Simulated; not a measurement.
Equation of state of FeNi

```cif
data_structure
_symmetry_space_group_name_H-M 'P4/mmm'
_symmetry_Int_Tables_number 123
_cell_length_a 2.5330
_cell_length_b 2.5330
_cell_length_c 3.5820
_cell_angle_alpha 90.000
_cell_angle_beta 90.000
_cell_angle_gamma 90.000
_cell_volume 22.98
loop_
_atom_site_label
_atom_site_type_symbol
_atom_site_symmetry_multiplicity
_atom_site_Wyckoff_symbol
_atom_site_fract_x
_atom_site_fract_y
_atom_site_fract_z
_atom_site_occupancy
Fe1 Fe 1 a 0.00000 0.00000 0.00000 1
Ni1 Ni 1 d 0.50000 0.50000 0.50000 1
```

The runs use the primitive cell with vectors (2.533, 0.000, 0.000), (0.000, 2.533, 0.000), (0.000, 0.000, 3.582) Å, to which the k mesh refers.

The cell comes from COD entry 9010017, which wasn't checked; take it as a given geometry.

The magnetic state is the one reached from the start moments; no search over orders was made, so it needn't be the ground state.

All numbers below come from DFT, PBE, all-electron LAPW, scalar-relativistic.

For LAPW: a Γ-centred 16×16×11 k mesh, Fermi–Dirac smearing of 0.05 eV, basis error target 1 meV/atom, spin-polarised from start moments Fe1 3, Ni2 1.5 μB.

The cell above is scaled evenly, with fractional coordinates and shape held.

```
V/V(cell)  V (Å³/atom)  P, LAPW (GPa)  moment, LAPW (μB)
   0.9500       10.917           7.23               3.21
   0.9750       11.204           1.92               3.25
   1.0000       11.491          -2.75               3.29
   1.0250       11.778          -6.78               3.33
   1.0500       12.066         -10.28               3.36
```

Question: What do Birch–Murnaghan fits to the pressures give?

Answer: LAPW: V0 = 11.32 Å³/atom, B0 = 185 GPa, B0′ = 4.5.

Timing: 5 timed runs behind this (inputs of 2 atoms) needed 2.2 to 2.7 min of wall time each (median 2.5 min), on one thread (processor not recorded). The program was a development build.
